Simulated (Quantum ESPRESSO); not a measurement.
# CoPd (R-3m) in Quantum ESPRESSO: band structure with PBEsol

Aim: the band structure of CoPd with PBEsol.

All numbers are computed with Quantum ESPRESSO 7.5; they aren't measurements. Logs are shortened: lines on timing, memory, paths and dates and some standing lists are left out, and cuts for length are marked.

## Step 1: Starting point

It takes space group R-3m (No. 166, trigonal). The conventional cell has a = 2.692 Å, b = 2.692 Å, c = 12.882 Å, α = 90.00°, β = 90.00°, γ = 120.00°. Pd (site symmetry -3m) has 6 Co at 2.65 Å and 6 Pd at 2.69 Å as nearest neighbours. Co (site symmetry -3m) is surrounded by 6 Pd at 2.65 Å and 6 Co at 2.69 Å.

The cell comes from a database or a generator and needn't be the stable form of this composition.

## Step 2: Band structure, PBEsol, collinear spin, ferromagnetic start

pw.in reads:

```
&CONTROL
  calculation = 'scf'
  prefix = 'pwscf'
  outdir = './tmp'
  pseudo_dir = './pseudo'
  tprnfor = .true.
  tstress = .true.
  disk_io = 'low'
/
&SYSTEM
  ibrav = 0
  celldm(1) = 8
  nat = 2
  ntyp = 2
  ecutwfc = 56
  ecutrho = 448
  nbnd = 27
  occupations = 'smearing'
  smearing = 'fd'
  degauss = 0.00367493
  nspin = 2
  starting_magnetization(1) = 0
  starting_magnetization(2) = 0.1176
/
&ELECTRONS
  conv_thr = 4d-10
  electron_maxstep = 120
  mixing_beta = 0.3
/
ATOMIC_SPECIES
Pd   106.4200 pd_pbesol_v1.4.uspp.F.UPF
Co    58.9332 co_pbesol_v1.2.uspp.F.UPF
CELL_PARAMETERS alat
  0.3179306090826   0.1835573227383   1.0142914543156
 -0.3179306090826   0.1835573227383   1.0142914543156
  0.0000000000000  -0.3671146454767   1.0142914543156
ATOMIC_POSITIONS crystal
Pd     0.5000000000    0.5000000000    0.5000000000
Co     0.0000000000    0.0000000000    0.0000000000
K_POINTS automatic
11 11 11 0 0 0
```

bands.in reads:

```
&CONTROL
  calculation = 'bands'
  prefix = 'pwscf'
  outdir = './tmp'
  pseudo_dir = './pseudo'
  disk_io = 'low'
  verbosity = 'high'
/
&SYSTEM
  ibrav = 0
  celldm(1) = 8
  nat = 2
  ntyp = 2
  ecutwfc = 56
  ecutrho = 448
  nbnd = 27
  occupations = 'smearing'
  smearing = 'fd'
  degauss = 0.00367493
  nspin = 2
  starting_magnetization(1) = 0
  starting_magnetization(2) = 0.1176
/
&ELECTRONS
  conv_thr = 1d-08
  electron_maxstep = 120
  mixing_beta = 0.3
  diago_full_acc = .true.
  startingwfc = 'random'
/
ATOMIC_SPECIES
Pd   106.4200 pd_pbesol_v1.4.uspp.F.UPF
Co    58.9332 co_pbesol_v1.2.uspp.F.UPF
CELL_PARAMETERS alat
  0.3179306090826   0.1835573227383   1.0142914543156
 -0.3179306090826   0.1835573227383   1.0142914543156
  0.0000000000000  -0.3671146454767   1.0142914543156
ATOMIC_POSITIONS crystal
Pd     0.5000000000    0.5000000000    0.5000000000
Co     0.0000000000    0.0000000000    0.0000000000
K_POINTS crystal
60
 0.0000000000  0.0000000000  0.0000000000 1
 0.0625000000  0.0000000000  0.0000000000 1
 0.1250000000  0.0000000000  0.0000000000 1
 0.1875000000  0.0000000000  0.0000000000 1
 0.2500000000  0.0000000000  0.0000000000 1
 0.3125000000  0.0000000000  0.0000000000 1
 0.3750000000  0.0000000000  0.0000000000 1
 0.4375000000  0.0000000000  0.0000000000 1
 0.5000000000  0.0000000000  0.0000000000 1
 0.5000000000  0.0377000663 -0.0377000663 1
 0.5000000000  0.0754001326 -0.0754001326 1
 0.5000000000  0.1131001988 -0.1131001988 1
 0.5000000000  0.1508002651 -0.1508002651 1
 0.5000000000  0.1885003314 -0.1885003314 1
 0.8114996686  0.5000000000  0.1885003314 1
 0.7768885943  0.5000000000  0.2231114057 1
 0.7422775200  0.5000000000  0.2577224800 1
 0.7076664457  0.5000000000  0.2923335543 1
 0.6730553714  0.5000000000  0.3269446286 1
 0.6384442972  0.5000000000  0.3615557028 1
 0.6038332229  0.5000000000  0.3961667771 1
 0.5692221486  0.5000000000  0.4307778514 1
 0.5346110743  0.5000000000  0.4653889257 1
 0.5000000000  0.5000000000  0.5000000000 1
 0.3750000000  0.3750000000  0.3750000000 1
 0.2500000000  0.2500000000  0.2500000000 1
 0.1250000000  0.1250000000  0.1250000000 1
 0.0000000000  0.0000000000  0.0000000000 1
 0.0312954696  0.0000000000 -0.0312954696 1
 0.0625909392  0.0000000000 -0.0625909392 1
 0.0938864088  0.0000000000 -0.0938864088 1
 0.1251818784  0.0000000000 -0.1251818784 1
 0.1564773480  0.0000000000 -0.1564773480 1
 0.1877728177  0.0000000000 -0.1877728177 1
 0.2190682873  0.0000000000 -0.2190682873 1
 0.2503637569  0.0000000000 -0.2503637569 1
 0.2816592265  0.0000000000 -0.2816592265 1
 0.3129546961  0.0000000000 -0.3129546961 1
 0.3442501657  0.0000000000 -0.3442501657 1
 0.6557498343  0.3442501657  0.0000000000 1
 0.6245998674  0.3754001326  0.0000000000 1
 0.5934499006  0.4065500994  0.0000000000 1
 0.5622999337  0.4377000663  0.0000000000 1
 0.5311499669  0.4688500331  0.0000000000 1
 0.5000000000  0.5000000000  0.0000000000 1
 0.6557498343  0.6557498343  0.1885003314 1
 0.6401748509  0.6401748509  0.2196502983 1
 0.6245998674  0.6245998674  0.2508002651 1
 0.6090248840  0.6090248840  0.2819502320 1
 0.5934499006  0.5934499006  0.3131001988 1
 0.5778749171  0.5778749171  0.3442501657 1
 0.5622999337  0.5622999337  0.3754001326 1
 0.5467249503  0.5467249503  0.4065500994 1
 0.5311499669  0.5311499669  0.4377000663 1
 0.5155749834  0.5155749834  0.4688500331 1
 0.5000000000  0.5000000000  0.5000000000 1
 0.5000000000  0.0000000000  0.0000000000 1
 0.6038332229  0.1147500552  0.1147500552 1
 0.7076664457  0.2295001105  0.2295001105 1
 0.8114996686  0.3442501657  0.3442501657 1
```

Potentials or basis: GBRV 1.5 PBEsol.

Run with:

```
OMP_NUM_THREADS=1 mpirun -n 2 pw.x -nk 2 -in pw.in > pw.out
OMP_NUM_THREADS=1 mpirun -n 2 pw.x -nk 2 -in bands.in > bands.out
```

pw.out:

```text
This program is part of the open-source Quantum ESPRESSO suite
     for quantum simulation of materials; please cite
         "P. Giannozzi et al., J. Phys.:Condens. Matter 21 395502 (2009);
         "P. Giannozzi et al., J. Phys.:Condens. Matter 29 465901 (2017);
         "P. Giannozzi et al., J. Chem. Phys. 152 154105 (2020);
     in publications or presentations arising from this work. More details at

     Message from routine setup:
     using ibrav=0 with symmetry is DISCOURAGED, use correct ibrav instead

     K-points division:     npool     =       2
     Subspace diagonalization in iterative solution of the eigenvalue problem:
     a serial algorithm will be used

     G-vector sticks info
     --------------------
     sticks:   dense  smooth     PW     G-vecs:    dense   smooth      PW
     Sum        1487     751    257                29077    10269    2069

     Using Slab Decomposition

     bravais-lattice index     =            0
     lattice parameter (alat)  =       8.0000  a.u.
     unit-cell volume          =     181.8394 (a.u.)^3
     number of atoms/cell      =            2
     number of atomic types    =            2
     number of electrons       =        33.00
     number of Kohn-Sham states=           27
     kinetic-energy cutoff     =      56.0000  Ry
     charge density cutoff     =     448.0000  Ry
     scf convergence threshold =      4.0E-10
     mixing beta               =       0.3000
     number of iterations used =            8  plain     mixing
     Exchange-correlation= SLA  PW   PSX  PSC
                           (   1   4  10   8   0   0   0)

     celldm(1)=   8.000000  celldm(2)=   0.000000  celldm(3)=   0.000000
     celldm(4)=   0.000000  celldm(5)=   0.000000  celldm(6)=   0.000000

     crystal axes: (cart. coord. in units of alat)
               a(1) = (   0.317931   0.183557   1.014291 )
               a(2) = (  -0.317931   0.183557   1.014291 )
               a(3) = (   0.000000  -0.367115   1.014291 )

     reciprocal axes: (cart. coord. in units 2 pi/alat)
               b(1) = (  1.572670  0.907982  0.328637 )
               b(2) = ( -1.572670  0.907982  0.328637 )
               b(3) = (  0.000000 -1.815963  0.328637 )

     PseudoPot. # 1 for Pd read from file:
     pd_pbesol_v1.4.uspp.F.UPF
     Pseudo is Ultrasoft + core correction, Zval = 16.0
     Generated by new atomic code, or converted to UPF format
     Using radial grid of  887 points,  6 beta functions with:
                l(1) =   0
                l(2) =   0
                l(3) =   1
                l(4) =   1
                l(5) =   2
                l(6) =   2
     Q(r) pseudized with  8 coefficients,  rinner =    1.130   1.130   1.130
                                                       1.130   1.130

     PseudoPot. # 2 for Co read from file:
     co_pbesol_v1.2.uspp.F.UPF
     Pseudo is Ultrasoft + core correction, Zval = 17.0
     Generated by new atomic code, or converted to UPF format
     Using radial grid of  863 points,  6 beta functions with:
                l(1) =   0
                l(2) =   0
                l(3) =   1
                l(4) =   1
                l(5) =   2
                l(6) =   2
     Q(r) pseudized with  8 coefficients,  rinner =    1.200   1.200   1.200
                                                       1.200   1.200

     atomic species   valence    mass     pseudopotential
     Pd               16.00   106.42000     Pd( 1.00)
     Co               17.00    58.93320     Co( 1.00)

     Starting magnetic structure
     atomic species   magnetization
     Pd              0.000
     Co              0.118

     12 Sym. Ops., with inversion, found

   Cartesian axes

     site n.     atom                  positions (alat units)
         1        Pd     tau(   1) = (   0.0000000  -0.0000000   1.5214372  )
         2        Co     tau(   2) = (   0.0000000   0.0000000   0.0000000  )

     number of k points=   146  Fermi-Dirac smearing, width (Ry)=  0.0037

     Number of k-points >= 100: set verbosity='high' to print them.

     Dense  grid:    29077 G-vectors     FFT dimensions: (  60,  60,  60)

     Smooth grid:    10269 G-vectors     FFT dimensions: (  45,  45,  45)

     Check: negative core charge=   -0.000015
     Generating pointlists ...
     new r_m :   0.2583 (alat units)  2.0660 (a.u.) for type    1
     new r_m :   0.2583 (alat units)  2.0660 (a.u.) for type    2

     Initial potential from superposition of free atoms

     starting charge      31.5000, renormalised to      33.0000

     negative rho (up, down):  3.863E-02 3.865E-02
     Starting wfcs are   25 randomized atomic wfcs +    2 random wfcs

     Self-consistent Calculation

     iteration #  1     ecut=    56.00 Ry     beta= 0.30
     Davidson diagonalization with overlap
     ethr =  1.00E-02,  avg # of iterations =  4.8

     negative rho (up, down):  3.831E-02 3.831E-02

     total energy              =    -495.68390125 Ry
     estimated scf accuracy    <       6.65500964 Ry

     total magnetization       =     1.68 Bohr mag/cell
     absolute magnetization    =     1.74 Bohr mag/cell

     iteration #  2     ecut=    56.00 Ry     beta= 0.30
     Davidson diagonalization with overlap
     ethr =  1.00E-02,  avg # of iterations =  2.0

     negative rho (up, down):  3.840E-02 3.828E-02

     total energy              =    -496.74040912 Ry
     estimated scf accuracy    <       0.40979817 Ry

     total magnetization       =     1.87 Bohr mag/cell
     absolute magnetization    =     1.95 Bohr mag/cell

     iteration #  3     ecut=    56.00 Ry     beta= 0.30
     Davidson diagonalization with overlap
     ethr =  1.24E-03,  avg # of iterations =  1.9

     negative rho (up, down):  3.856E-02 3.844E-02

     total energy              =    -496.78721150 Ry
     estimated scf accuracy    <       2.05982947 Ry

     total magnetization       =     2.42 Bohr mag/cell
     absolute magnetization    =     2.52 Bohr mag/cell

     iteration #  4     ecut=    56.00 Ry     beta= 0.30
     Davidson diagonalization with overlap
     ethr =  1.24E-03,  avg # of iterations =  1.0

     negative rho (up, down):  3.866E-02 3.852E-02

     total energy              =    -496.89097759 Ry
     estimated scf accuracy    <       0.06128336 Ry

     total magnetization       =     2.21 Bohr mag/cell
     absolute magnetization    =     2.33 Bohr mag/cell

     iteration #  5     ecut=    56.00 Ry     beta= 0.30
     Davidson diagonalization with overlap
     ethr =  1.86E-04,  avg # of iterations =  1.2

     negative rho (up, down):  3.889E-02 3.861E-02

     total energy              =    -496.89598475 Ry
     estimated scf accuracy    <       0.00667536 Ry

     total magnetization       =     2.17 Bohr mag/cell
     absolute magnetization    =     2.30 Bohr mag/cell

     iteration #  6     ecut=    56.00 Ry     beta= 0.30
     Davidson diagonalization with overlap
     ethr =  2.02E-05,  avg # of iterations =  1.7

     negative rho (up, down):  3.896E-02 3.866E-02

     total energy              =    -496.89726874 Ry
     estimated scf accuracy    <       0.00451928 Ry

     total magnetization       =     2.20 Bohr mag/cell
     absolute magnetization    =     2.38 Bohr mag/cell
[... 43 lines left out ...]
     total energy              =    -496.89740595 Ry
     estimated scf accuracy    <       0.00000523 Ry

     total magnetization       =     2.20 Bohr mag/cell
     absolute magnetization    =     2.43 Bohr mag/cell

     iteration # 11     ecut=    56.00 Ry     beta= 0.30
     Davidson diagonalization with overlap
     ethr =  1.58E-08,  avg # of iterations =  1.0

     negative rho (up, down):  3.905E-02 3.869E-02

     total energy              =    -496.89740609 Ry
     estimated scf accuracy    <       0.00000066 Ry

     total magnetization       =     2.20 Bohr mag/cell
     absolute magnetization    =     2.43 Bohr mag/cell

     iteration # 12     ecut=    56.00 Ry     beta= 0.30
     Davidson diagonalization with overlap
     ethr =  2.00E-09,  avg # of iterations =  1.0

     negative rho (up, down):  3.904E-02 3.869E-02

     total energy              =    -496.89740619 Ry
     estimated scf accuracy    <       0.00000010 Ry

     total magnetization       =     2.20 Bohr mag/cell
     absolute magnetization    =     2.43 Bohr mag/cell

     iteration # 13     ecut=    56.00 Ry     beta= 0.30
     Davidson diagonalization with overlap
     ethr =  3.16E-10,  avg # of iterations =  1.0

     negative rho (up, down):  3.904E-02 3.869E-02

     total energy              =    -496.89740620 Ry
     estimated scf accuracy    <          1.5E-09 Ry

     total magnetization       =     2.20 Bohr mag/cell
     absolute magnetization    =     2.43 Bohr mag/cell

     iteration # 14     ecut=    56.00 Ry     beta= 0.30
     Davidson diagonalization with overlap
     ethr =  4.59E-12,  avg # of iterations =  1.9

     negative rho (up, down):  3.904E-02 3.869E-02

     Magnetic moment per site  (integrated on atomic sphere of radius R)
     atom   1 (R=0.258)  charge= 14.2327  magn=  0.2873
     atom   2 (R=0.258)  charge= 15.7507  magn=  2.0137

     End of self-consistent calculation

     Number of k-points >= 100: set verbosity='high' to print the bands.

     the Fermi energy is    17.6853 ev

!    total energy              =    -496.89740620 Ry
     estimated scf accuracy    <          1.6E-10 Ry
     smearing contrib. (-TS)   =      -0.00119711 Ry
     internal energy E=F+TS    =    -496.89620909 Ry

     The total energy is F=E-TS. E is the sum of the following terms:
     one-electron contribution =    -213.73716054 Ry
     hartree contribution      =     130.11760885 Ry
     xc contribution           =     -63.42943389 Ry
     ewald contribution        =    -349.84722351 Ry

     total magnetization       =     2.20 Bohr mag/cell
     absolute magnetization    =     2.43 Bohr mag/cell

     convergence has been achieved in  14 iterations

     negative rho (up, down):  3.904E-02 3.869E-02

     Forces acting on atoms (cartesian axes, Ry/au):

     atom    1 type  1   force =     0.00000000    0.00000000    0.00000000
     atom    2 type  2   force =     0.00000000    0.00000000    0.00000000

     Total force =     0.000000     Total SCF correction =     0.000000

     Computing stress (Cartesian axis) and pressure

     negative rho (up, down):  3.904E-02 3.869E-02
          total   stress  (Ry/bohr**3)                   (kbar)     P=      -95.86
  -0.00067612   0.00000000  -0.00000000          -99.46        0.00       -0.00
   0.00000000  -0.00067612  -0.00000000            0.00      -99.46       -0.00
   0.00000000  -0.00000000  -0.00060273            0.00       -0.00      -88.67

=------------------------------------------------------------------------------=
   JOB DONE.
=------------------------------------------------------------------------------=
```

Wall time 5.3 min (2 MPI ranks of Arm Neoverse V2, shared host); peak memory 0.4 GiB.

What came out:

```
Free energy                                           : -6760.6336 eV
Pressure                                              : -9.6 GPa
Band gap on the k mesh                                : none (metal or under the smearing width)
Net moment                                            : 2.20 μB per cell
Absolute moment                                       : 2.43 μB per cell
Site moments                                          : Pd +0.29; Co +2.01 μB
Valence electrons inside the program's atomic spheres : Pd 14.23; Co 15.75
```

Levels at the corners of the path, in eV from the Fermi level:
Spin up:
| point | band 14 | band 15 | band 16 | band 17 | band 18 | band 19 | band 20 | band 21 | band 22 | band 23 |
| --- | --- | --- | --- | --- | --- | --- | --- | --- | --- | --- |
| Γ | -2.95 | -1.90 | -1.90 | -0.87 | -0.87 | 0.21 | 6.21 | 17.62 | 19.44 | 20.55 |
| L | -2.29 | -2.16 | -1.33 | -0.25 | 1.81 | 2.96 | 7.44 | 9.20 | 12.83 | 15.13 |
| B1 | -2.03 | -1.97 | -1.27 | -0.96 | 4.22 | 5.15 | 6.30 | 6.48 | 11.52 | 11.98 |
| B | -2.03 | -1.97 | -1.27 | -0.96 | 4.22 | 5.15 | 6.30 | 6.48 | 11.52 | 11.98 |
| Z | -2.62 | -2.62 | -2.02 | -2.02 | -1.55 | -1.55 | 13.15 | 15.24 | 18.40 | 20.96 |
| Γ | -2.95 | -1.90 | -1.90 | -0.87 | -0.87 | 0.21 | 6.21 | 17.62 | 19.44 | 20.55 |
| X | -2.08 | -1.87 | -1.34 | -1.01 | 4.27 | 5.07 | 6.26 | 7.38 | 9.90 | 13.64 |
| Q | -2.08 | -1.87 | -1.34 | -1.01 | 4.27 | 5.07 | 6.26 | 7.38 | 9.90 | 13.64 |
| F | -1.13 | -0.87 | -0.63 | -0.22 | -0.09 | 2.50 | 5.72 | 9.39 | 12.63 | 13.30 |
| P1 | -1.36 | -1.16 | -1.09 | -0.27 | 1.17 | 1.81 | 5.77 | 10.58 | 12.97 | 13.15 |
| Z | -2.62 | -2.62 | -2.02 | -2.02 | -1.55 | -1.55 | 13.15 | 15.24 | 18.40 | 20.96 |
| L | -2.29 | -2.16 | -1.33 | -0.25 | 1.81 | 2.96 | 7.44 | 9.20 | 12.83 | 15.13 |
| P | -1.36 | -1.16 | -1.09 | -0.27 | 1.17 | 1.81 | 5.77 | 10.58 | 12.97 | 13.15 |
Spin down:
```csv
point,band 14,band 15,band 16,band 17,band 18,band 19
Γ,-1.40,-0.21,-0.21,0.25,0.74,0.74
L,-0.98,-0.08,-0.03,0.93,2.96,3.11
B1,-0.51,-0.33,0.34,0.62,4.85,5.56
B,-0.51,-0.33,0.34,0.62,4.85,5.56
Z,-1.32,-1.21,-0.60,-0.60,0.26,0.26
Γ,-1.40,-0.21,-0.21,0.25,0.74,0.74
X,-0.52,-0.25,0.26,0.59,4.86,5.54
Q,-0.52,-0.25,0.26,0.59,4.86,5.54
F,-0.05,0.55,0.75,0.87,1.00,2.54
P1,-0.08,0.32,0.57,0.93,1.70,2.24
Z,-1.32,-1.21,-0.60,-0.60,0.26,0.26
L,-0.98,-0.08,-0.03,0.93,2.96,3.11
P,-0.08,0.32,0.57,0.93,1.70,2.24
```
